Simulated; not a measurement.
# Moments in GaNi

```
Ga Ni
1.0
     2.88600    0.00000    0.00000
     0.00000    2.88600    0.00000
     0.00000    0.00000    2.88600
Ga Ni
1 1
Direct
  0.00000 0.00000 0.00000
  0.50000 0.50000 0.50000
```

Atoms are numbered in the order listed.

The cell comes from COD entry 1523760, which wasn't checked; take it as a given geometry.

The calculation used an electronic-structure code, DFT, PBE, all-electron LAPW, scalar-relativistic.

Sampling and basis: a Γ-centred 14×14×14 k mesh, Fermi–Dirac smearing of 0.08 eV, basis error target 0.25 meV/atom. PBE unless a row says otherwise.

Energies are extrapolated to zero smearing; site moments are those inside atomic spheres.

```tsv
run	E − E(first) (meV/atom)	spin moment Ni2 (μB)	cell spin moment (μB)	gap (eV)	P (GPa)
ferromagnetic start	0	0.00	0.00	none	5.6
no spin polarisation	0	0	0	none	5.6
spin-orbit coupling on	–	–	0.00	none	5.6
```

Timing: 3 timed runs behind this (inputs of 2 atoms) needed 34 s to 23 min of wall time each, on one thread of Arm Neoverse V1 (where recorded). Some hosts were shared with other jobs. The program was a development build.
